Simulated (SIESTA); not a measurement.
Crystal: TiPd.

```xyz
2
Lattice="2.8147 0.0000 0.0000 0.0000 2.8147 0.0000 0.0000 0.0000 3.8658" Properties=species:S:1:pos:R:3 pbc="T T T"
Pd    1.4074    1.4074    1.9329
Ti    0.0000    0.0000    0.0000
```

The cell comes from a database or a generator and needn't be the stable form of this composition.

| Quantity | Value |
| --- | --- |
| Program | SIESTA 5.4.2 |
| Task | single point |
| Functional | PBEsol |
| Potentials or basis | PseudoDojo 0.4 standard (PBEsol files) |
| Basis | DZP (energy shift 0.003 Ry; two zetas on semicore shells) |
| Grid cutoff | 800 Ry |
| Energy shift | 0.003 Ry |
| k mesh | 9 × 9 × 7 |
| Occupations | fermi-dirac, width 0.05 eV |
| Spin | no spin polarisation |

On this cell: pressure -3.8 GPa; largest force under 0.003 eV/Å; band gap on the k mesh none (metal or under the smearing width).

The same run follows on a disturbed copy (atoms moved at random, drawn with an rms of 0.05 Å):

```
CELL_PARAMETERS angstrom
2.81471 0.00000 0.00000
0.00000 2.81471 0.00000
0.00000 0.00000 3.86576
ATOMIC_POSITIONS crystal
Pd 0.51133 0.48917 0.50008
Ti 0.99588 0.99251 0.01976
```

Question: What changes?

Answer: The energy (extrapolated to zero smearing) moves by +11.3 meV/atom; pressure -3.2 GPa; largest force 0.529 eV/Å; band gap on the k mesh none (metal or under the smearing width).

Forces in eV/Å, atoms in the order of the input:
```
Pd  -0.148  0.033  0.506
Ti   0.151 -0.031 -0.506
```

Stress tensor (GPa, compression positive):
```
-2.69 -0.01 -0.29
-0.01 -2.60  0.07
-0.29  0.07 -4.42
```

Caveats: the basis of atomic orbitals isn't converged, which shifts pressures, moduli and gaps.

Time and hardware: of two timed runs behind this (PBEsol single point; inputs of 2 atoms), the shorter needed 63 s of wall time and the longer 67 s, on one thread of Intel Xeon 6975P-C (Granite Rapids). Launch command of the longer: `siesta TiPd.fdf > TiPd.out 2>&1`. The hosts were shared, so the times are rough.
